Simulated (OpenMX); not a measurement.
# AlPt in OpenMX: the effect of volume scale

AlPt:

```
Pt Al
1.0
     2.96258    0.00000    0.00000
     0.00000    2.96258    0.00000
     0.00000    0.00000    2.96258
Pt Al
1 1
Direct
  0.50000 0.50000 0.50000
  0.00000 0.00000 0.00000
```

Measurements of this composition are mostly on another form, of space group No. 198.

Alike in all runs:

* Program: OpenMX 3.8.5
* Task: single point
* Functional: PBE
* Potentials or basis: OpenMX 2013 PBE set, Pt7.0-s3p2d2f1, Al7.0-s2p2d1, grid cutoff 400 Ry
* k mesh: 7 × 7 × 7
* Occupations: fermi-dirac, width 0.05 eV
* Spin: no spin polarisation

```csv
volume scale,pressure (GPa)
0.88,32.4
0.92,19.2
0.96,8.7
1,?
1.04,-6.4
1.08,-11.8
```

Problem. What does the run with volume scale 1 give?

Solution. Pressure 0.3 GPa.

Worked out: A parabola through the other rows of the pressure, of slope -194 GPa per unit of volume scale there, gives 0.0 GPa, against the run's 0.3.

Caveats: the basis of atomic orbitals isn't converged, which shifts pressures, moduli and gaps.

Cost: 6 timed runs behind this (PBE single point; inputs of 2 atoms) needed 2.2 to 3.1 min of wall time each (median 2.6 min), on one thread of AMD EPYC 7R43 (Zen 3). Launch command: `openmx AlPt.dat -nt 1 > AlPt.std`. The hosts were shared with other jobs, which can slow a run.
